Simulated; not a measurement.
## NaTiPO5 — 23Na NMR of the central transition

Cell: a Materials Project structure (computed, not necessarily an observed phase), taken as it stands.

```cif
data_NaTiPO5
_symmetry_space_group_name_H-M 'Pnma'
_symmetry_Int_Tables_number 62
_cell_length_a 7.4963
_cell_length_b 6.5478
_cell_length_c 7.8170
_cell_angle_alpha 90.000
_cell_angle_beta 90.000
_cell_angle_gamma 90.000
loop_
_atom_site_label
_atom_site_type_symbol
_atom_site_symmetry_multiplicity
_atom_site_Wyckoff_symbol
_atom_site_fract_x
_atom_site_fract_y
_atom_site_fract_z
Na Na 4 a 0.0000 0.0000 0.0000
Ti Ti 4 c 0.1649 0.2500 0.2850
P P 4 c 0.1253 0.7500 0.3923
O13 O 4 c 0.0536 0.2500 0.5074
O14 O 4 c 0.1077 0.7500 0.8286
O15 O 8 d 0.1353 0.5589 0.2759
O17 O 4 c 0.2143 0.2500 0.0207
```

One atom of each set is listed.

Level of theory: DFT, PBE, plane waves and PAW, scalar-relativistic, 420 eV cutoff, Γ-centred 3×3×3 k-points, Fermi–Dirac smearing 0.02 eV.

23Na has I = 3/2 and Q = 104.0 mb (Pyykkö 2018); at 23.5 T its Larmor frequency is ν₀ = 264.8 MHz. Only the quadrupole interaction is simulated: positions count from each site's isotropic chemical shift, and J coupling is left out, as are shift anisotropy and dipolar coupling, which fast spinning averages.

**Question.** Simulate the second-order pattern (fast magic-angle spinning, Gaussian broadening 0.07 kHz) of site Na (6 O at 2.26–2.41 Å).

**Answer.** The calculation gives C_Q = -2.77 MHz and η = 0.63, so ν_Q = 1.38 MHz and the centre of gravity lies at -3.10 ppm (-0.821 kHz).

offset (kHz), height and a bar:
```
   -2.038          0 
   -1.984          0 
   -1.929          4 #
   -1.875          8 ##
   -1.820          8 ###
   -1.766          9 ###
   -1.711          9 ###
   -1.656         12 ####
   -1.602         21 ######
   -1.547         24 #######
   -1.493         25 ########
   -1.438         27 ########
   -1.384         28 ########
   -1.329         30 #########
   -1.275         32 ##########
   -1.220         34 ##########
   -1.166         38 ###########
   -1.111         48 ##############
   -1.057         87 ##########################
   -1.002        100 ##############################
   -0.948         80 ########################
   -0.893         73 ######################
   -0.839         72 ######################
   -0.784         75 ######################
   -0.729         86 ##########################
   -0.675         90 ###########################
   -0.620         73 ######################
   -0.566         62 ##################
   -0.511         55 #################
   -0.457         51 ###############
   -0.402         47 ##############
   -0.348         44 #############
   -0.293         42 #############
   -0.239         40 ############
   -0.184         38 ###########
   -0.130         36 ###########
   -0.075         31 #########
   -0.021         12 ###
    0.034          1 
    0.088          0
```

The largest force is 0.3 eV/Å, so the atoms aren't at the calculated equilibrium and relaxing them would move these values.

Timing: the run behind this (32 atoms in its input) took 20 s (wall time) on one thread of AMD EPYC 9R45 (Zen 5). The command was `dft run input.yaml --threads 1 --pin off --max-ram 2560MiB --backend cpu --events-out ev --progress --plain --runs-dir out`. The host was shared, so the time is rough. The program was a development build.
